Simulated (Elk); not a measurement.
## MgS (Niningerite) in Elk: the effect of functional

Crystal: MgS (Niningerite).

```
CELL_PARAMETERS angstrom
0.00000 2.60165 2.60165
2.60165 0.00000 2.60165
2.60165 2.60165 0.00000
ATOMIC_POSITIONS crystal
S 0.50000 0.50000 0.50000
Mg 0.00000 0.00000 0.00000
```

Alike in all runs:

* Program: Elk 11.2.3 (patched build)
* Task: band structure
* Potentials or basis: APW+lo
* rgkmax: 8
* k mesh: 9 × 9 × 9
* Occupations: fermi-dirac, width 0.05 eV
* Spin: no spin polarisation

| functional | gap on the mesh (eV) |
| --- | --- |
| PBEsol | 2.84 |
| LDA | ? |
| TB-mBJ | 4.13 |

**Question.** What does the run with functional LDA give?

**Answer.** gap on the mesh 2.69 eV.

Caveats: the mesh misses the band edges, which the band path finds closer together; this is a model potential without an energy functional, so only levels have meaning (some runs).

Runs at the PBE level aren't shown here.

Wall-clock times with 2 atoms in the input: LDA band structure, 8.7 s; PBEsol band structure, 8.9 s; TB-mBJ band structure, 32 s. They ran on 4 threads of Intel Xeon Platinum 8259CL (Skylake/Cascade Lake). This isn't a like-for-like benchmark. The hosts were shared with other jobs.
